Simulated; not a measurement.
The system is TiRh.

```
CELL_PARAMETERS angstrom
2.98800 0.00000 0.00000
0.00000 2.98800 0.00000
0.00000 0.00000 3.35000
ATOMIC_POSITIONS crystal
Rh 0.00000 0.00000 0.00000
Ti 0.50000 0.50000 0.50000
```

Base run:

```yaml
Program: an electronic-structure code
Functional: r2SCAN
Potentials_or_basis: built-in PAW
Cutoff: "500 eV (not typed: the program's choice for these potentials)"
k_mesh: 9 × 9 × 8
Occupations: fermi-dirac, width 0.05 eV
Spin: no spin polarisation
```

Its results: band gap on the k mesh none (metal or under the smearing width); pressure -3.0 GPa.

Q: The run is repeated on the same cell with these changes: functional from r2SCAN to BLYP; cutoff from 500 eV (not typed: the program's choice for these potentials) to 420 eV (not typed: the program's choice for these potentials). What comes out?

A: Band gap on the k mesh none (metal or under the smearing width); pressure 7.8 GPa.

Caveats: the PAW data sets come from PBE, with cores solved anew for the run's functional, which leaves a small shift of forces and pressure.

Wall-clock times with 2 atoms in the input: BLYP band structure, 5.4 s; r2SCAN band structure, 13 s. They ran on 2 threads of AMD EPYC (Zen 3). The times give a sense of scale, and aren't a controlled comparison. The hosts were shared, and the program was a development build.
